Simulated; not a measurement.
NiPt: the effect of functional

NiPt:

```
Pt Ni
1.0
     2.65462    0.00000    0.00000
     0.00000    2.65462    0.00000
     0.00000    0.00000    3.50527
Pt Ni
1 1
Direct
  0.00000 0.00000 0.00000
  0.50000 0.50000 0.50000
```

The cell comes from a database or a generator and needn't be the stable form of this composition.

The cell isn't the ideal one: volume scaled by 0.94.

Alike in all runs:

```yaml
Program: an electronic-structure code
Task: single point
Potentials_or_basis: built-in PAW
k_mesh: 10 × 10 × 8
Occupations: fermi-dirac, width 0.05 eV
Spin: collinear spin, ferromagnetic start
Starting_moments: "[0.0, 1.0] μB"
```

One run gave: pressure 2.8 GPa; moment 0.58 μB. Which functional did it use?
A. r2SCAN
B. LDA
C. PBEsol

B.

```csv
functional,cutoff,pressure (GPa),moment (μB)
LDA,420 eV (not typed: the program's choice for these potentials),2.8,0.58
PBEsol,420 eV (not typed: the program's choice for these potentials),10.8,0.97
r2SCAN,500 eV (not typed: the program's choice for these potentials),16.6,1.26
```

Caveats: the PAW data sets come from PBE, with cores solved anew for the run's functional, which leaves a small shift of forces and pressure; the magnetic or orbital state may not be the lowest (some runs).

Wall-clock times with 2 atoms in the input: LDA single point, 12 s; PBEsol single point, 12 s; r2SCAN single point, 35 s. They ran on one thread of Intel Xeon at 2.3 GHz. The times give a sense of scale, and aren't a controlled comparison. The hosts were shared, so the times are rough. The program was a development build.
